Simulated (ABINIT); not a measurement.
The system is TiNb.

```
Nb Ti
1.0
     1.64100   -2.31805    0.00000
     1.64100    2.31805    0.00000
     0.00000    0.00000    4.64595
Nb Ti
1 1
Direct
  0.00000 0.00000 0.00000
  0.50000 0.50000 0.50000
```

The cell comes from a database or a generator and needn't be the stable form of this composition.

| Property | Result |
| --- | --- |
| Program | ABINIT 10.8.3 (patched build) |
| Task | single point |
| Functional | PBE |
| Potentials or basis | JTH PAW PBE v2.0 |
| Cutoff | 435 eV |
| k mesh | 10 × 10 × 6 |
| Occupations | fermi-dirac, width 0.05 eV |
| Spin | no spin polarisation |

On this cell: pressure -0.8 GPa; largest force under 0.003 eV/Å; band gap on the k mesh none (metal or under the smearing width).

The same run follows on a disturbed copy (atoms moved at random, drawn with an rms of 0.05 Å):

```xyz
2
Lattice="1.6410 -2.3180 0.0000 1.6410 2.3180 0.0000 0.0000 0.0000 4.6459" Properties=species:S:1:pos:R:3 pbc="T T T"
Nb    0.0168   -0.0295   -0.0170
Ti    1.6758   -0.0268    2.3099
```

What changes?

The energy (extrapolated to zero smearing) moves by +0.3 meV/atom; pressure -0.8 GPa; largest force 0.060 eV/Å; band gap on the k mesh none (metal or under the smearing width).

Forces in eV/Å, atoms in the order of the input:
```
Nb   0.059  0.001  0.012
Ti  -0.059 -0.001 -0.012
```

Stress tensor (GPa, compression positive):
```
-1.32  0.00  0.00
 0.00 -0.57  0.00
 0.00  0.00 -0.44
```

Timing: of two timed runs behind this (PBE single point; inputs of 2 atoms), the shorter took 51 s of wall time and the longer 1.9 min, on one thread of Arm Neoverse V1. Launch command: `abinit run.abi > log 2>&1`. The hosts were shared, so the times are rough.
